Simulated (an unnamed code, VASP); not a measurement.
**Two plane-wave programs on HgSe**

File INCAR:

```
  PREC = Accurate
  ENCUT = 520
  EDIFF = 1E-7
  ISMEAR = 0
  SIGMA = 0.15
  LREAL = False
  LASPH = True
  NELM = 100
  ALGO = Fast
  ISIF = 2
  LWAVE = False
  LCHARG = False
  NBANDS = 16
```

Contents of KPOINTS:

```
regular mesh
0
Gamma
  14 14 14
```

The input POSCAR:

```
HgSe
1.0
    0.0000000000      2.7593814000      3.0498426000
    2.7593814000      0.0000000000      3.0498426000
    2.7593814000      2.7593814000      0.0000000000
Hg Se
1 1
Direct
    0.0000000000      0.0000000000      0.0000000000
    0.5000000000      0.5000000000      0.5000000000
```

Input for the unnamed code:

```yaml
crystal:
  lattice:
    - [0.0, 2.7593814, 3.0498426]
    - [2.7593814, 0.0, 3.0498426]
    - [2.7593814, 2.7593814, 0.0]
  atoms:
    - { symbol: Hg, position: [0.0, 0.0, 0.0] }
    - { symbol: Se, position: [0.5, 0.5, 0.5] }
basis:
  ecutwfc: 420
kpoints:
  mp_grid: { grid: [14, 14, 14] }
hamiltonian:
  xc: lda
scf:
  occupations: { method: gaussian, width: 0.15 }
output:
  forces: true
  stress: true
  eigenvalues: true
```

Change from the starting cell: strain -0.050 along x and y, +0.050 along z, atoms carried along.

Alike in both runs: task single point; functional LDA; k mesh 14 × 14 × 14; occupations gaussian, width 0.15 eV; no spin polarisation.

```csv
,VASP,unnamed code
version,VASP 6.6.1,unnamed code
potentials or method,"VASP PAW LDA potentials, release 64 (Hg, Se)","scalar-relativistic, plane waves, PAW"
plane-wave cutoff (eV),520,420
valence electrons in the cell,18,36
```

The unnamed code gave:

* gap on the k mesh at the Fermi level (eV): none
* pressure (GPa): -2.3
* largest component of the traceless stress (GPa): 1.69

Question: What did VASP give for the same quantities?

Answer: gap on the k mesh at the Fermi level (eV): none; pressure (GPa): -1.7; largest component of the traceless stress (GPa): 2.04.

A gap of «none» marks a metal or a gap that the smearing closes. The two sets of potentials don't hold the same shells in valence.

Spin-orbit coupling is left out, which matters for the levels of Hg.
